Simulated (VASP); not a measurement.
The system is Fe.

```
Fe
1.0
     0.00000    1.82778    1.82778
     1.82778    0.00000    1.82778
     1.82778    1.82778    0.00000
Fe
1
Direct
  0.00000 0.00000 0.00000
```

This isn't the form of Fe at room conditions, which is bcc.

* Program: VASP 6.6.1
* Task: single point
* Functional: PBE
* Potentials or basis: VASP PAW PBE potentials, release 64 (Fe)
* Cutoff: 520 eV
* k mesh: 12 × 12 × 12
* Occupations: fermi-dirac, width 0.05 eV
* Spin: collinear spin, ferromagnetic start
* Starting moments: [3.0] μB

On this cell: pressure -2.3 GPa; net moment 2.61 μB per cell; site moments Fe +2.61 μB; band gap on the k mesh none (metal or under the smearing width).

The same run follows on a disturbed copy (cell strained at random at fixed volume):

```xyz
1
Lattice="0.0150 1.8583 1.8104 1.7845 0.0349 1.7905 1.8472 1.9010 -0.0278" Properties=species:S:1:pos:R:3 pbc="T T T"
Fe   -0.0414   -0.0284   -0.0137
```

Task: What changes?

Result: The energy (extrapolated to zero smearing) moves by -3.6 meV/atom; pressure -3.3 GPa; net moment 2.56 μB per cell; site moments Fe +2.56 μB; band gap on the k mesh none (metal or under the smearing width).

Stress tensor (GPa, compression positive):
```
-4.71 -0.31  0.48
-0.31 -1.26  0.62
 0.48  0.62 -3.97
```

The energy falls, though the first cell shows no forces: that form is unstable against this distortion, unless noise or another electronic state is at work.

Timing: of two timed runs behind this (PBE single point), the shorter took 28 s of wall time and the longer 4.4 min, on one MPI rank of Intel Xeon Platinum 8488C (Sapphire Rapids). Launch command: `mpirun -np 1 vasp_std > vasp.out`. The hosts were shared with other jobs.
